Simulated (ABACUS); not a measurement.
Crystal: BeCo.

```
Co Be
1.0
     2.60600    0.00000    0.00000
     0.00000    2.60600    0.00000
     0.00000    0.00000    2.60600
Co Be
1 1
Direct
  0.50000 0.50000 0.50000
  0.00000 0.00000 0.00000
```

- Program: ABACUS 3.10.1
- Task: single point
- Functional: PBE
- Potentials or basis: PseudoDojo NC SR 0.4.1 PBE standard
- Cutoff: 1320 eV
- Density cutoff: 5279 eV
- Basis: plane waves
- k mesh: 10 × 10 × 10
- Occupations: fermi-dirac, width 0.05 eV
- Spin: collinear spin, ferromagnetic start
- Starting moments: [2.0, 0.0] μB

On this cell: pressure -2.2 GPa; largest force zero by symmetry; net moment 0.48 μB per cell; band gap on the k mesh none (metal or under the smearing width).

The same run follows on a disturbed copy (atoms moved at random, drawn with an rms of 0.05 Å):

```xyz
2
Lattice="2.6060 0.0000 0.0000 0.0000 2.6060 0.0000 0.0000 0.0000 2.6060" Properties=species:S:1:pos:R:3 pbc="T T T"
Co    1.2954    1.3129    1.3238
Be   -0.0253   -0.0010   -0.0291
```

Problem. What changes?

Solution. The energy (extrapolated to zero smearing) moves by +5.5 meV/atom; pressure -1.9 GPa; largest force 0.408 eV/Å; net moment 0.48 μB per cell; band gap on the k mesh none (metal or under the smearing width).

Forces in eV/Å, atoms in the order of the input:
```
Co  -0.134 -0.083 -0.376
Be   0.134  0.083  0.376
```

Stress tensor (GPa, compression positive):
```
-1.88  0.03  0.14
 0.03 -1.86  0.09
 0.14  0.09 -2.09
```

Time and hardware: of two timed runs behind this (PBE single point; inputs of 2 atoms), the shorter took 5.4 s of wall time and the longer 64 s, on 4 MPI ranks of AMD EPYC 9R45 (Zen 5). Launch command: `OMP_NUM_THREADS=1 mpirun -np 4 abacus > log`. The hosts were shared, so the times are rough.
